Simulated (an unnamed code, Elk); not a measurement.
AlCo (Pm-3m): two all-electron programs compared

```
Al Co
1.0
     2.81940    0.00000    0.00000
     0.00000    2.81940    0.00000
     0.00000    0.00000    2.81940
Al Co
1 1
Direct
  0.00000 0.00000 0.00000
  0.50000 0.50000 0.50000
```

Cell and positions are as listed in the database, not relaxed. Both programs use LDA, scalar-relativistic bands, a 10×10×10 mesh for the density and a 16×16×16 mesh for the levels. Elk 11.2.3 with local patches: APW+lo, RKmax 7.5, extra and conduction local orbitals on the fine mesh. The unnamed code: LAPW with a basis error target of 1 meV/atom.

Question: How do the interband spectra along x compare, as means of ε₂ over windows of 3 eV (independent particles; Gaussian lines of σ = 0.15 eV in the unnamed code, Lorentzian lines of half width 0.14 eV in Elk)?

Answer: 

```json
{"window (eV)": "3 to 6", "Elk": "8.28", "unnamed code": "8.24", "unnamed code/Elk": "0.99"}
{"window (eV)": "6 to 9", "Elk": "8.05", "unnamed code": "8.31", "unnamed code/Elk": "1.03"}
{"window (eV)": "9 to 12", "Elk": "3.32", "unnamed code": "3.26", "unnamed code/Elk": "0.98"}
{"window (eV)": "12 to 15", "Elk": "1.32", "unnamed code": "1.27", "unnamed code/Elk": "0.96"}
{"window (eV)": "15 to 18", "Elk": "0.79", "unnamed code": "0.77", "unnamed code/Elk": "0.97"}
{"window (eV)": "18 to 21", "Elk": "0.60", "unnamed code": "0.59", "unnamed code/Elk": "0.98"}
{"window (eV)": "21 to 24", "Elk": "0.40", "unnamed code": "0.40", "unnamed code/Elk": "0.98"}
{"window (eV)": "24 to 27", "Elk": "0.27", "unnamed code": "0.26", "unnamed code/Elk": "0.96"}
```

Lorentzian tails move some weight between windows, most of all next to a gap or a strong peak.

Question: And the Drude plasma energy along x?

Answer: Elk's sum at the mesh points (smearing 0.14 eV) gives 4.27 eV, the unnamed code's at the mesh points (smearing 0.027 eV) 5.00 eV, and a sum over the unnamed code's slopes with each state quadratic over its cell 3.85 eV. Sums at mesh points hang on mesh and smearing, so their spread is mostly sampling and not basis.

Caveats: these sums move with the mesh, by several per cent and more for small sheets.

Wall-clock times with 2 atoms in the input: LDA band structure in the unnamed code, 69 s, on one thread of Arm Neoverse V1. The times give a sense of scale. The hosts were shared with other jobs. The unnamed code was a development build.
